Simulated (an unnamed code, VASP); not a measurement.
# PtS: VASP beside the unnamed code

```
Pt S
1.0
     3.53158    0.00000    0.00000
     0.00000    3.53158    0.00000
     0.00000    0.00000    6.11225
Pt S
2 2
Cartesian
  1.7658 0.0000 3.0561
  0.0000 1.7658 0.0000
  0.0000 0.0000 4.5842
  0.0000 0.0000 1.5281
```

Alike in both runs: functional PBE; k mesh 10 × 10 × 6; occupations gaussian, width 0.02 eV; no spin polarisation.

The unnamed code relaxed the structure, and its values are those at the end. VASP's run is a single point on that final structure, the one shown.

|  | VASP | unnamed code |
| --- | --- | --- |
| version | VASP 6.6.1 | unnamed code |
| potentials or method | VASP PAW PBE potentials, release 64 (Pt, S) | scalar-relativistic, plane waves, PAW |
| plane-wave cutoff (eV) | 520 | 420 |
| valence electrons in the cell | 32 | 48 |

```csv
,VASP,unnamed code,unnamed code less VASP
gap on the k mesh at the Fermi level (eV),0.35,0.42,+0.067
least direct gap on the mesh (eV),0.35,0.42,+0.067
pressure (GPa),-0.3,0.0,+0.29
```

The functional is the same, so the differences come from potentials, cutoffs and numerics. The two sets of potentials don't hold the same shells in valence.

Caveats: spin-orbit coupling is left out, which moves the levels of the heavy elements. A k mesh can miss the band edges.

Cost of the runs:

- unnamed code: 34 s of wall time on 1 thread of an Arm Neoverse V1, started by `dft run input.yaml --threads 1 --pin off --max-ram 2048MiB --backend cpu --events-out ev --progress --plain --runs-dir out`.

Each run was timed once on a host shared with other jobs, which can slow it. The unnamed code's time covers its whole relaxation, of 4 steps. The unnamed code was a development build. These times show the scale of the cost.
